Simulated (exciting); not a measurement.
# TiRh (P4/mmm) in exciting: equation of state, part 2 of 2

exciting sodium.

**4. Equation of state, PBE, 14.66 Å³/atom (volume scaled by 0.98)**

Input file input.xml:

```xml
<input>
  <title>TiRh</title>
  <structure speciespath="./" tshift="false">
    <crystal scale="1">
      <basevect>5.608604534264 0.000000000000 0.000000000000</basevect>
      <basevect>0.000000000000 5.608604534264 0.000000000000</basevect>
      <basevect>0.000000000000 0.000000000000 6.288094106362</basevect>
    </crystal>
    <species speciesfile="Rh.xml" rmt="2.3">
      <atom coord="0.000000000000 0.000000000000 0.000000000000"/>
    </species>
    <species speciesfile="Ti.xml" rmt="2">
      <atom coord="0.500000000000 0.500000000000 0.500000000000"/>
    </species>
  </structure>
  <groundstate do="fromscratch" ngridk="9 9 8" rgkmax="9" gmaxvr="14" lmaxapw="10" lmaxmat="10" lmaxvr="8" xctype="GGA_PBE" stype="Fermi Dirac" swidth="0.00183747" nempty="18" ValenceRelativity="iora*" epsengy="1e-05" epspot="1e-05" maxscl="60" outputlevel="normal"/>
</input>
```

On the command line:

```console
> OMP_NUM_THREADS=1 exciting_smp
```

Run time: 4.3 min. Hardware: 1 thread of Arm Neoverse N1, shared host; peak memory 0.12 GiB.

The run converged. Its results:

- Free energy: -153448.8952 eV
- Band gap on the k mesh: none (metal or under the smearing width)
- All electrons inside the program's atomic spheres: Rh 43.26; Ti 19.49 (radii Rh 2.3, Ti 2.0 bohr)

Caveat: the log's total energy holds no entropy term; the free energy is that total less TS from the occupations.

**5. Equation of state, PBE, 14.95 Å³/atom**

input.xml: that of step 4 with these lines changed.

```diff
@@ -4,5 +4,5 @@
     <crystal scale="1">
-      <basevect>5.608604534264 0.000000000000 0.000000000000</basevect>
-      <basevect>0.000000000000 5.608604534264 0.000000000000</basevect>
-      <basevect>0.000000000000 0.000000000000 6.288094106362</basevect>
+      <basevect>5.646501660382 0.000000000000 0.000000000000</basevect>
+      <basevect>0.000000000000 5.646501660382 0.000000000000</basevect>
+      <basevect>0.000000000000 0.000000000000 6.330582517496</basevect>
     </crystal>
```

On the command line:

```console
> OMP_NUM_THREADS=1 exciting_smp
```

It took 4.8 min on 1 thread of Arm Neoverse N1, shared host; peak memory 0.13 GiB.

It converged, with:

* Free energy: -153448.9054 eV
* Band gap on the k mesh: none (metal or under the smearing width)
* All electrons inside the program's atomic spheres: Rh 43.24; Ti 19.48 (radii Rh 2.3, Ti 2.0 bohr)

Caveat: the log's total energy holds no entropy term; the free energy is that total less TS from the occupations.

**6. Equation of state, PBE, 15.25 Å³/atom (volume scaled by 1.02)**

input.xml: that of step 5 with these lines changed.

```diff
@@ -4,5 +4,5 @@
     <crystal scale="1">
-      <basevect>5.646501660382 0.000000000000 0.000000000000</basevect>
-      <basevect>0.000000000000 5.646501660382 0.000000000000</basevect>
-      <basevect>0.000000000000 0.000000000000 6.330582517496</basevect>
+      <basevect>5.683896800974 0.000000000000 0.000000000000</basevect>
+      <basevect>0.000000000000 5.683896800974 0.000000000000</basevect>
+      <basevect>0.000000000000 0.000000000000 6.372508126806</basevect>
     </crystal>
```

Potentials or basis: all-electron LAPW+lo, shipped species files, valence relativity iora*.

On the command line:

```console
> OMP_NUM_THREADS=1 exciting_smp
```

Wall time 5.3 min (1 thread of Arm Neoverse N1, shared host); peak memory 0.12 GiB.

It converged, with:

```yaml
Free_energy: -153448.9015 eV
Band_gap_on_the_k_mesh: none (metal or under the smearing width)
All_electrons_inside_the_program's_atomic_spheres: Rh 43.22; Ti 19.46 (radii Rh 2.3, Ti 2.0 bohr)
```

Caveat: the log's total energy holds no entropy term; the free energy is that total less TS from the occupations.

**7. Equation of state, PBE, 15.55 Å³/atom (volume scaled by 1.04)**

input.xml: that of step 6 with these lines changed.

```diff
@@ -4,5 +4,5 @@
     <crystal scale="1">
-      <basevect>5.683896800974 0.000000000000 0.000000000000</basevect>
-      <basevect>0.000000000000 5.683896800974 0.000000000000</basevect>
-      <basevect>0.000000000000 0.000000000000 6.372508126806</basevect>
+      <basevect>5.720806255874 0.000000000000 0.000000000000</basevect>
+      <basevect>0.000000000000 5.720806255874 0.000000000000</basevect>
+      <basevect>0.000000000000 0.000000000000 6.413889209266</basevect>
     </crystal>
```

On the command line:

```console
> OMP_NUM_THREADS=1 exciting_smp
```

Wall time 5.1 min (1 thread of Arm Neoverse N1, shared host); peak memory 0.13 GiB.

The run converged. Its results:

* Free energy: -153448.8841 eV
* Band gap on the k mesh: none (metal or under the smearing width)
* All electrons inside the program's atomic spheres: Rh 43.20; Ti 19.45 (radii Rh 2.3, Ti 2.0 bohr)

Caveat: the log's total energy holds no entropy term; the free energy is that total less TS from the occupations.

**8. Equation of state, PBE, 15.85 Å³/atom (volume scaled by 1.06)**

input.xml: that of step 7 with these lines changed.

```diff
@@ -4,5 +4,5 @@
     <crystal scale="1">
-      <basevect>5.720806255874 0.000000000000 0.000000000000</basevect>
-      <basevect>0.000000000000 5.720806255874 0.000000000000</basevect>
-      <basevect>0.000000000000 0.000000000000 6.413889209266</basevect>
+      <basevect>5.757245494758 0.000000000000 0.000000000000</basevect>
+      <basevect>0.000000000000 5.757245494758 0.000000000000</basevect>
+      <basevect>0.000000000000 0.000000000000 6.454743108214</basevect>
     </crystal>
```

Potentials or basis: all-electron LAPW+lo, shipped species files, valence relativity iora*.

On the command line:

```console
> OMP_NUM_THREADS=1 exciting_smp
```

INFO.OUT:

```text
================================================================================
EXCITING SODIUM started
[... 10 lines left out ...]

 Lattice vectors (cartesian) :
      5.7572454948      0.0000000000      0.0000000000
      0.0000000000      5.7572454948      0.0000000000
      0.0000000000      0.0000000000      6.4547431082

 Reciprocal lattice vectors (cartesian) :
      1.0913526812      0.0000000000      0.0000000000
      0.0000000000      1.0913526812      0.0000000000
      0.0000000000      0.0000000000      0.9734214363

[... 506 lines left out ...]
++++++++++++++++++++++++++++++++++++++++++++++++++++++++++++++++++++++++++++++++
 Total energy                               :     -5639.14060597
 _______________________________________________________________
 Fermi energy                               :         0.40058859
 Kinetic energy                             :      5849.44903731
 Coulomb energy                             :    -11307.47043367
 Exchange energy                            :      -177.76189066
 Correlation energy                         :        -3.35731894

 DOS at Fermi energy (states/Ha/cell)       :        72.62795717

 Electron charges :
     core                                   :        38.00000000
     core leakage                           :         0.00000024
     valence                                :        29.00000000
     interstitial                           :         4.38410679
     charge in muffin-tin spheres :
                  atom     1    Rh          :        43.17988243
                  atom     2    Ti          :        19.43601077
     total charge in muffin-tins            :        62.61589321
     total charge                           :        67.00000000

++++++++++++++++++++++++++++++++++++++++++++++++++++++++++++++++++++++++++++++++
[... 7 lines left out ...]

--------------------------------------------------------------------------------
- CAUTION! Warnings have been written in file WARNING.OUT !                    -
--------------------------------------------------------------------------------
================================================================================
| EXCITING SODIUM stopped                                                      =
================================================================================
```

WARNINGS.OUT:

```text
Inversion symmetry is present. Consider using input%groundstate%solver%type = "inversionsymmetry"
```

Wall time 5.1 min (1 thread of Arm Neoverse N1, shared host); peak memory 0.13 GiB.

Results:

```yaml
Free_energy: -153448.8553 eV
Band_gap_on_the_k_mesh: none (metal or under the smearing width)
All_electrons_inside_the_program's_atomic_spheres: Rh 43.18; Ti 19.44 (radii Rh 2.3, Ti 2.0 bohr)
```

Caveat: the log's total energy holds no entropy term; the free energy is that total less TS from the occupations.

**9. Equation of state, PBE**

Potentials or basis: all-electron LAPW+lo, shipped species files, valence relativity iora*.

This step only gathers the single runs of the series.

Results:

```
Equilibrium volume                        : 15.01 Å³/atom
Bulk modulus at fixed shape and positions : 190 GPa
Pressure derivative of the bulk modulus   : 4.3
```

Energy against volume, from the lowest point:
```csv
volume (Å³/atom),energy (meV/atom)
14.057,40.33
14.356,18.16
14.656,5.09
14.955,0.00
15.254,1.96
15.553,10.63
15.852,25.06
```

Caveat: the cell was scaled at fixed shape and fractional positions, which overstates the stiffness of a crystal with free parameters, most of all of layers and chains.
